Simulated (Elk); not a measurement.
**Compton profiles of ZrH2 (Fm-3m)**

```xyz
3
Lattice="0.0000 2.4092 2.4092 2.4092 0.0000 2.4092 2.4092 2.4092 0.0000" Properties=species:S:1:pos:R:3 pbc="T T T"
Zr    0.0000    0.0000    0.0000
H     3.6138    3.6138    3.6138
H     1.2046    1.2046    1.2046
```

Computed, not measured; unless marked otherwise by PBEsol, all-electron APW+lo in Elk 11.2.3 with local patches, scalar-relativistic. k mesh 8×8×8, Fermi-Dirac smearing of 0.054 eV, RKmax 7.5. Cell and positions are as listed in the database, not relaxed. The structure is one entry of a database and needn't be the stable phase.

The momentum density of the 14 electrons in bands (cores left out) is summed up to 8 bohr⁻¹ and integrated over planes: J(p) = ∬ ρ(p) d²p⊥, in electrons a cell per bohr⁻¹, impulse approximation, no correlation correction.

(1) What are the directional profiles (Cartesian directions)?

(2) How many electrons have |p| along the first direction under 4 bohr⁻¹?

Results:

(1) 

```csv
p (bohr⁻¹),J[100],J[110],J[111]
0.00,6.534,6.855,6.489
0.25,6.349,6.123,6.248
0.50,5.435,5.467,5.558
0.75,4.200,4.262,4.115
1.00,2.823,2.806,2.884
1.25,1.684,1.756,1.801
1.50,1.101,1.067,1.028
1.75,0.691,0.644,0.642
2.00,0.426,0.444,0.421
2.25,0.282,0.284,0.284
2.50,0.191,0.190,0.200
2.75,0.146,0.146,0.149
3.00,0.123,0.125,0.121
3.25,0.108,0.108,0.108
3.50,0.098,0.098,0.099
3.75,0.089,0.088,0.089
4.00,0.079,0.080,0.079
```

(2) Twice the area under J[100] is 13.53 (the cutoff trims the planes, and the coarse grid in p adds an error of a per cent or so) of 14; the rest lies at higher momentum, in the tails that orthogonality to the cores and any tightly bound shells give, or beyond the cutoff.

Known limits: coarse k mesh; this read-out of Elk was held against a second program or published values on a few crystals only; anisotropy of a metal carries mesh noise.

Time and hardware: the Elk run behind this (3 atoms in its input, one SCF iteration) took 30 s on 2 threads of Arm Neoverse V1. The command was `OMP_NUM_THREADS=2 elk`. The host was shared with other jobs.
